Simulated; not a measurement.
The system is LuNiC2.

```
Lu Ni C
1.0
     3.44770    0.00000    0.00000
     0.00000    2.22836    2.95700
     0.00000   -2.22836    2.95700
Lu Ni C
1 1 2
Direct
  0.00000 0.99823 0.99823
  0.50000 0.38891 0.38891
  0.50000 0.54479 0.85307
  0.50000 0.85307 0.54479
```

The cell is a database's computed one.

Base run:

| Property | Result |
| --- | --- |
| Program | unnamed code |
| Functional | r2SCAN |
| Potentials or basis | built-in PAW |
| Cutoff | 500 eV (not typed: the program's choice for these potentials) |
| k mesh | 8 × 8 × 8 |
| Occupations | fermi-dirac, width 0.05 eV |
| Spin | collinear spin, ferromagnetic start |
| Starting moments | [0.0, 1.0, 0.0, 0.0] μB |

Its results: band gap on the k mesh none (metal or under the smearing width); pressure 0.7 GPa; net moment 0.00 μB per cell; largest force 0.093 eV/Å.

**Question.** The run is repeated on the same cell with these changes: hubbard terms from none to Ni d U = 2 eV; hubbard projectors from none to ortho-atomic (the default). What comes out?

**Answer.** Band gap on the k mesh none (metal or under the smearing width); pressure 1.2 GPa; net moment 0.00 μB per cell; largest force 0.229 eV/Å.

Caveats: the magnetic or orbital state may not be the lowest; spin-orbit coupling is left out, which moves the levels of the heavy elements; the PAW data sets come from PBE, with cores solved anew for the run's functional, which leaves a small shift of forces and pressure; the density of states is complete only up to the lowest level of the last band computed; the starting moments weren't kept; the U is typed as a test and isn't derived for this compound (some runs).

Of two timed runs behind this (inputs of 4 atoms), the shorter took 3.4 min of wall time and the longer 4.1 min, on 2 threads of Arm Neoverse V2. Launch command: `dft run input.yaml --threads 2 --pin off --max-ram 5632MiB --backend cpu --events-out ev --progress --plain --runs-dir out`. The hosts were shared with other jobs. The program was a development build.
